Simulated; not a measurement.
Runs of the program on LiMg. The structure is cubic, space group Pm-3m (No. 221). The conventional cell has a = 3.415 Å, b = 3.415 Å, c = 3.415 Å, α = 90.00°, β = 90.00°, γ = 90.00°. Mg (site symmetry m-3m) has 8 Li at 2.96 Å as nearest neighbours. Around Li (site symmetry m-3m) lie 8 Mg at 2.96 Å. The cell comes from a database or a generator and needn't be the stable form of this composition.

```csv
level,gap on the mesh (eV),pressure (GPa),relaxed volume (Å³/atom)
PBEsol,none,0.0,19.88
PBEsol+D4,none,0.0,19.71
PBEsol+D3(BJ)-ATM,none,0.0,(a)
PBEsol+D3(BJ),none,0.0,18.52
```

Alike in all rows: task relaxation of cell and atoms; potentials or basis built-in PAW; no spin polarisation; cell relaxed; k mesh 8 × 8 × 8; cutoff (eV) 420; smearing fermi-dirac 0.05 eV.

Task: Estimate the missing entries.

Result: (a) 18.73.

Caveats: the plane-wave basis is chosen anew once the cell has moved, so the energies of steps on either side of that aren't comparable; the PAW data sets come from PBE, with cores solved anew for the run's functional, which leaves a small shift of forces and pressure; pairwise dispersion overbinds metals, which lowers pressure and volume (some runs).

A gap of «none» marks a metal or a gap under the smearing width.

Timing: 4 timed runs behind this (inputs of 2 atoms) needed 2 to 2.4 s of wall time each, on 2 threads of Intel Xeon Platinum 8259CL (Skylake/Cascade Lake). Among them: PBEsol cell relaxation, 2 s; PBEsol+D4 cell relaxation, 2 s; PBEsol+D3(BJ) cell relaxation, 2.4 s. Each time covers all that its run computed. The hosts were shared, and the program was a development build.
